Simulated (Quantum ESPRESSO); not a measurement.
NiS (Millerite):

```
Ni S
1.0
     4.80950    2.77677    1.04997
    -4.80950    2.77677    1.04997
     0.00000   -5.55353    1.04997
Ni S
3 3
Cartesian
  1.2670 0.7315 0.2772
  0.0000 -1.4630 0.2772
  -1.2670 0.7315 0.2772
  -1.6218 -0.9363 1.9416
  0.0000 1.8727 1.9416
  1.6218 -0.9363 1.9416
```

Base run:

* Program: Quantum ESPRESSO 7.5
* Functional: PBEsol
* Potentials or basis: GBRV 1.5 PBEsol
* Cutoff: 612 eV
* Density cutoff: 4898 eV
* k mesh: 9 × 9 × 9
* Occupations: fermi-dirac, width 0.05 eV
* Spin: collinear spin, ferromagnetic start
* Starting moments: [1.0, 1.0, 1.0, 0.0, 0.0, 0.0] μB

Its results: band gap on the k mesh none (metal or under the smearing width); pressure -7.8 GPa; net moment 0.00 μB per cell; largest force 0.177 eV/Å.

Problem. The run is repeated on the same cell with these changes: functional from PBEsol to LDA; potentials or basis from GBRV 1.5 PBEsol to GBRV 1.5 LDA. What comes out?

Solution. Band gap on the k mesh none (metal or under the smearing width); pressure -11.8 GPa; net moment 0.00 μB per cell; largest force 0.253 eV/Å.

Wall time of the runs with 6 atoms in the input: PBEsol single point, 5.6 min; LDA band structure, 10 min. They ran on 2 MPI ranks of Intel Xeon 6975P-C (Granite Rapids). Each time covers all that its run computed. The hosts were shared with other jobs.
